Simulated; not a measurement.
Cu3Pd:

```xyz
4
Lattice="3.6900 0.0000 0.0000 0.0000 3.6900 0.0000 0.0000 0.0000 3.6900" Properties=species:S:1:pos:R:3 pbc="T T T"
Pd    0.0000    0.0000    0.0000
Cu    1.8450    1.8450    0.0000
Cu    1.8450    0.0000    1.8450
Cu    0.0000    1.8450    1.8450
```

| Item | Value |
| --- | --- |
| Program | unnamed code |
| Task | single point |
| Functional | PBEsol |
| Potentials or basis | built-in PAW |
| Cutoff | 420 eV (not typed: the program's choice for these potentials) |
| k mesh | 7 × 7 × 7 |
| Occupations | fermi-dirac, width 0.05 eV |
| Spin | no spin polarisation |

On this cell: pressure -4.6 GPa; largest force zero by symmetry; band gap on the k mesh none (metal or under the smearing width).

The same run follows on a disturbed copy (atoms moved at random, drawn with an rms of 0.05 Å):

```xyz
4
Lattice="3.6900 0.0000 0.0000 0.0000 3.6900 0.0000 0.0000 0.0000 3.6900" Properties=species:S:1:pos:R:3 pbc="T T T"
Pd   -0.0147    0.0297    0.0058
Cu    1.8474    1.8594    0.0004
Cu    1.8016   -0.0116    1.8258
Cu   -0.0221    1.7719    1.8330
```

Q: What does the disturbed cell give?

A: The energy (extrapolated to zero smearing) moves by +9.6 meV/atom; pressure -4.2 GPa; largest force 0.655 eV/Å; band gap on the k mesh none (metal or under the smearing width).

Forces on the atoms (eV/Å):
```
Pd  -0.056 -0.581 -0.216
Cu  -0.136  0.024 -0.074
Cu   0.187 -0.087  0.168
Cu   0.004  0.644  0.123
```

Stress tensor (GPa, compression positive):
```
-4.40 -0.13  0.08
-0.13 -4.21  0.19
 0.08  0.19 -3.90
```

Caveats: the PAW data sets come from PBE, with cores solved anew for the run's functional, which leaves a small shift of forces and pressure.

Of two timed runs behind this (PBEsol single point; inputs of 4 atoms), the shorter took 2.4 s of wall time and the longer 19 s, on one thread of Intel Xeon at 2.3 GHz. Launch command: `dft run input.yaml --threads 1 --pin off --max-ram 3584MiB --backend cpu --events-out ev --progress --plain --runs-dir out`. The hosts were shared with other jobs. The program was a development build.
